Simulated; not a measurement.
# Ir (P-1): reference runs

How does Ir come out in PBE? The cell is run as given.

All numbers are computed with an electronic-structure code; they aren't measurements. Logs are shortened: lines on timing, memory, paths and dates and some standing lists are left out, and cuts for length are marked.

## (1) The cell of the first run

The typed cell holds 1 atom: a = 2.542 Å, b = 2.611 Å, c = 2.995 Å, α = 58.28°, β = 61.38°, γ = 59.90°.

This isn't the form of Ir at room conditions, which is fcc.

## (2) Single point, PBE (cell sheared at random, sigma 0.1, atoms nudged by 0.01 Å)

The input, input.yaml:

```yaml
crystal:
  lattice:
    - [0.06446927, 1.83735574, 1.75604886]
    - [1.94181314, 0.07743499, 1.74308315]
    - [2.17282487, 2.05540176, -0.15357675]
  atoms:
    - { symbol: Ir, position: [0.0, 0.0, 0.0] }
hamiltonian:
  xc: pbe
  pseudopotentials: { kind: paw }
kpoints:
  mp_grid: { grid: [12, 13, 11] }
scf:
  occupations: { method: fermi_dirac, width: 0.05 }
output:
  forces: true
  stress: true
  eigenvalues: true
```

Potentials or basis: built-in PAW.

The run is started by

```
> dft run input.yaml --threads 2 --pin off --max-ram 5632MiB --backend cpu --events-out ev --progress --plain --runs-dir out
```

The log of the run:

```text
Warning: RAYON_NUM_THREADS=2 ignored (pool sized by the plan → 2); use --threads N
Engine: dft, aarch64-unknown-linux-gnu
Pseudopotentials: kind: paw
Pseudopotential: Ir, paw, valence charge 17, recommended cutoff 420 eV (normal), Ir.paw
Functional definition: PBE
  parameter kappa = 0.804
  parameter beta = 0.06672455060314922
  exchange = pbe_x(kappa = kappa, mu = beta*pi^2/3)
  correlation = pbe_c(beta = beta)
Crystal: 1 atoms, lattice volume = 13.988 Å³
Basis set: ecut = 420 eV, 283 PW (Γ), exchange–correlation on 36×36×48 points (8 copies of the dense FFT grid, shifted against one another)
Bands: 13, of which v1, the nominal top of the filled ones, is band 9 counted from 1 (8 counted from 0)
Symmetry: 2 space group operations
Space group: P-1 (ITA 2), of the structure as read, at distance tolerance 2.4e-5 Å
k-points: 859 of 1716
Non-local potential: Ir, projectors of the file, l = 0: 3, l = 1: 2, l = 2: 2, l = 3: 1
PAW form: soft (Blöchl's): semilocal exchange-correlation on the pseudo side does not see the compensation charge
PAW one-centre angular grid: Ir, 590 points (default); XC on 64 Gauss nodes
Initial density: superposition of atomic densities (neutral atoms: chi_scale 0, normalization atom), corrected by the library's trained network
Initial wavefunctions: pseudopotential atomic-orbital guess
Functional: x = pbe(κ = 0.804, μ = 0.2195149727645171), c = pbe(β = 0.06672455060314922)
SCF iter   1: F=—  HF=-11934.855749 eV  |F-HF|=—  |Δ(HF+E_count)|=         —  Δρ=6.15e-3  dr2=1.31e-3  ethr=1.77e-3  ⟨swp⟩=5.1  Hψ=57878  notcnv=0
preconditioner: auto → none  [metal: Δε(μ)=0.009 eV  Ē_g=14.410 eV  σ=0.050 eV  W_gap=0.05  n_scr=2 (ndim 8)  ℏωp=29.8 eV  f_vac=0.000  D(μ)=1.21/eV (n_scr^D=14)  sad-step TF]
SCF iter   2: F=—  HF=-11934.855932 eV  |F-HF|=—  |Δ(HF+E_count)|=   1.83e-4  Δρ=3.29e-3  dr2=3.69e-4  ethr=7.68e-6  ⟨swp⟩=2.0  Hψ=20357  notcnv=0
SCF iter   3: F=—  HF=-11934.856143 eV  |F-HF|=—  |Δ(HF+E_count)|=   2.11e-4  Δρ=3.76e-4  dr2=1.44e-5  ethr=2.17e-6  ⟨swp⟩=2.3  Hψ=14936  notcnv=0
SCF iter   4: F=—  HF=-11934.856138 eV  |F-HF|=—  |Δ(HF+E_count)|=   5.09e-6  Δρ=9.89e-5  dr2=5.00e-7  ethr=8.48e-8  ⟨swp⟩=2.1  Hψ=15270  notcnv=0
iter 5 did not close the SCF: its close was put off for the readings that it lacked (scf_convergence_deferred on its scf_iter line)
SCF iter   5: F=-11934.856138 eV  HF=-11934.856138 eV  |F-HF|=6.34e-9  |Δ(HF+E_count)|=   1.92e-8  Δρ=2.28e-5  dr2=2.40e-8  ethr=2.94e-9  ⟨swp⟩=2.4  Hψ=17572  notcnv=0
SCF iter   6: F=-11934.856138 eV  HF=-11934.856138 eV  |F-HF|=6.06e-10  |Δ(HF+E_count)|=  1.04e-10  Δρ=3.78e-6  dr2=1.09e-9  ethr=1.41e-10  ⟨swp⟩=2.3  Hψ=38219  notcnv=0
SCF 1 converged in 6 iterations: F = -11934.856138 eV  dr2 = 1.09e-9
SCF converged after 6 iterations
Free energy (F): -11934.856138 eV
Harris-Foulkes:  -11934.856138 eV  (|F-HF|=6.06e-10)
Internal energy: -11934.846050 eV  (E = F + TS)
E sigma→0 (E₀):  -11934.851094 eV
Entropy (-TS):   -0.010088 eV (-10.088 meV/atom)
Fermi energy:    26.054892 eV
--- Per-component energies (eV) ---
  E_band       = -76.917774
  E_kinetic    = 625.695455
  E_local      = -1070.932922  (includes V_loc(G=0)·N_el)
  E_nonlocal   = 73.226770
  E_hartree    = 414.320366
  E_xc         = -268.740444
  E_vxc        = -301.139752  (∫ρ·V_xc dr)
  E_paw        = -9223.822943  (= ΣΔE_a)
  E_vpaw       = -232.409077  (= ΣTr[D̂ρ^β])
  E_aug_tail   = 0.000067  (compensation charges beyond the density's cutoff)
  E_ewald      = -2484.592398
  E_smearing   = -0.010088  (= −TS)
  E_closure    = 0.000000  (closes the sum)
  Σ components = -11934.856138   (vs F -11934.856138, Δ=0.00e0)
--- Forces (eV/Å), atoms counted from 1 ---
  atom   1  Ir     0.00000000     0.00000000     0.00000000
  max |Σ_I F_I| component: 0.00e0 eV/Å
--- Stress (GPa, compression-positive) ---
       17.753832     -25.967216      20.892904
      -25.967217      36.070475      23.808876
       20.892900      23.808873      32.056904
  P = ⅓ Tr σ = 28.6271 GPa (286.271 kbar)
--- Band table (eV; the first three rows and the last of 859) ---
  k-point 0: bands = ["-66.6786", "-23.2179", "-23.0998", "-23.0483", "14.9546", "20.6297", "22.3691", "22.9236", "24.8683", "26.1301", "39.3893", "42.4746", "47.1549"]
  k-point 1: bands = ["-66.6758", "-23.2620", "-23.1062", "-23.0491", "15.2286", "20.6452", "22.3337", "22.9372", "24.9902", "26.0910", "39.4891", "42.0984", "47.2590"]
  k-point 2: bands = ["-66.6684", "-23.3809", "-23.1220", "-23.0509", "15.9495", "20.7647", "22.2473", "22.9444", "25.3778", "26.0385", "38.8510", "41.6750", "48.1142"]
  k-point 858: bands = ["-66.5589", "-24.0627", "-23.5104", "-23.4018", "18.1677", "18.7892", "25.7633", "26.8393", "28.1996", "30.5065", "34.2326", "38.7158", "40.2549"]
```

It took 3.9 s on 2 threads of Arm Neoverse V2, shared host; peak memory 0.41 GiB.

What came out:

| Quantity | Value |
| --- | --- |
| Free energy | -11934.8561 eV |
| Pressure | 28.6 GPa |
| Band gap on the k mesh | none (metal or under the smearing width) |

Levels at points of the mesh, in eV from the Fermi level:
| k point | band 6 | band 7 | band 8 | band 9 | band 10 | band 11 |
| --- | --- | --- | --- | --- | --- | --- |
| (0.00, 0.00, 0.00) | -5.43 | -3.69 | -3.13 | -1.19 | 0.08 | 13.33 |
| (-0.50, 0.00, 0.00) | -5.40 | -2.52 | 0.17 | 0.17 | 2.22 | 9.04 |

Caveat: the pressure on the cell as given is tens of GPa.
